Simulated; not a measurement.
**Kick test of a cell of LaF3**

It was relaxed at this level from a cell as deposited in COD.

All numbers below come from an electronic-structure code, DFT PBE, scalar-relativistic, plane waves, PAW. Cutoff 420 eV; k points 6×6×4 on the computed 8-atom cell (Γ-centred); Gaussian smearing, width 0.02 eV; no spin polarisation.

The cell below (8 atoms, space group P6_3/mmc (No. 194)) is relaxed within its symmetry.

```
CELL_PARAMETERS angstrom
4.19853 0.00000 0.00000
-2.09926 3.63603 0.00000
0.00000 0.00000 7.38484
ATOMIC_POSITIONS crystal
La 0.33333 0.66667 0.25000
La 0.66667 0.33333 0.75000
F 0.00000 0.00000 0.25000
F 0.00000 0.00000 0.75000
F 0.33333 0.66667 0.57845
F 0.66667 0.33333 0.07845
F 0.33333 0.66667 0.92155
F 0.66667 0.33333 0.42155
```

For the test it was strained at random (σ = 1.5 % a component), the atoms were moved at random (σ = 0.10 Å), and all was relaxed again on a coarse 6×6×2 mesh (in the run’s order of axes) with 0.10 eV smearing, with no symmetry imposed.

Q: Is the structure stable against such a distortion?

A: It returns, within 1 meV/atom of the unmoved cell on that mesh and with the same symmetry when read at 0.1 Å (C2/m at 0.01 Å, so small strains and shifts remain). No instability shows in this cell; modes of other wave vectors, which need another repeat, aren't tested.

Wall time of the runs with 8 atoms in the input, where recorded: PBE single point, 2.9 s; PBE cell relaxation (2 runs), 8.6 to 74 s each. They ran on one thread of Intel Xeon 6975P-C (Granite Rapids). Each time covers all that its run computed. The hosts were shared with other jobs. The program was a development build.
